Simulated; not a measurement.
(Zn,Cd) mixing in the structure of ZnS

Theory: DFT PBE, scalar-relativistic, plane waves, PAW. Settings: 420 eV cutoff, 8×4×4 k-mesh, Gaussian smearing of 0.02 eV, no spin polarisation.

Starting point, cell and atoms relaxed:

```xyz
8
Lattice="1.9220 3.3291 0.0000 0.0000 0.0000 6.3046 5.7661 -3.3291 0.0000" Properties=species:S:1:pos:R:3 pbc="T T T"
Zn    5.7661   -1.1097    0.0017
Zn    3.8441    2.2194    0.0017
Zn    1.9220    1.1097    3.1540
Zn    5.7661    1.1097    3.1540
S     5.7661   -1.1097    2.3626
S     3.8441    2.2194    2.3626
S     1.9220    1.1097    5.5149
S     5.7661    1.1097    5.5149
```

Cd takes some of the 4 Zn sites (atoms counted from 1 in the order above); cell and atoms are relaxed within the symmetry of each ordered start. The mixing energy is per mixed site over the two end members in this structure and cell, which needn't be the stable phases, so a gain doesn't show that the mixture is stable. These are small ordered cells, not random alloys. Gaps are Kohn–Sham gaps, read on the k-mesh where the zone wasn't searched.

End members: ZnS at 20.17 Å³/atom and CdS at 26.03 Å³/atom.

(1) Do Zn and Cd mix with a gain or a cost in energy here?

(2) How well does Vegard's rule hold for the volume?

Answers

(1) With a cost in all cells computed: 33.3 meV/site at x = 0.250 (sites 2), 37.0 meV/site at x = 0.500 (sites 1 4), 62.7 meV/site at x = 0.500 (sites 3 4), 29.0 meV/site at x = 0.750 (sites 1 3 4).

(2) The excess over the straight line is -0.42 % at x = 0.250, -0.78 % at x = 0.500, -0.38 % at x = 0.500, -0.43 % at x = 0.750.

Cost: 6 runs of about 24 core-minutes in all, on Arm Neoverse V1 (shared hosts).